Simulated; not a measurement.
**Cl: the effect of functional**

Crystal: Cl.

```xyz
4
Lattice="3.1239 -2.2349 0.0000 3.1239 2.2349 0.0000 0.0000 0.0000 8.1549" Properties=species:S:1:pos:R:3 pbc="T T T"
Cl    3.1239    0.5811    3.2620
Cl    3.1239    1.6538    7.3394
Cl    3.1239   -0.5811    4.8929
Cl    3.1239   -1.6538    0.8155
```

The cell isn't the ideal one: volume scaled by 0.98.

Alike in all runs:

```yaml
Program: an electronic-structure code
Task: single point
Potentials_or_basis: all-electron LAPW, scalar-relativistic
Basis_error_allowed: 0.002 eV/atom
k_mesh: 7 × 7 × 4
Occupations: fermi-dirac, width 0.05 eV
Spin: no spin polarisation
```

Question: One run gave: gap on the mesh 2.41 eV; pressure -1.9 GPa; largest force 0.13 eV/Å. Which functional did it use?
A. r2SCAN
B. PBEsol
C. LDA

Answer: C.

| functional | cutoff | gap on the mesh (eV) | pressure (GPa) | largest force (eV/Å) |
| --- | --- | --- | --- | --- |
| LDA | 287 eV (chosen from the basis error) | 2.41 | -1.9 | 0.13 |
| PBEsol | 286 eV (chosen from the basis error) | 2.51 | -0.3 | 0.14 |
| r2SCAN | 286 eV (chosen from the basis error) | 2.95 | -0.1 | 0.09 |

Caveats: an odd mesh through Γ misses points on the zone boundary, where band edges often lie.

Wall-clock times with 4 atoms in the input: LDA single point, 16 s; PBEsol single point, 16 s; r2SCAN single point, 20 s. They ran on 2 threads of Arm Neoverse V2. Each time covers all that its run computed. The hosts were shared with other jobs. The program was a development build.
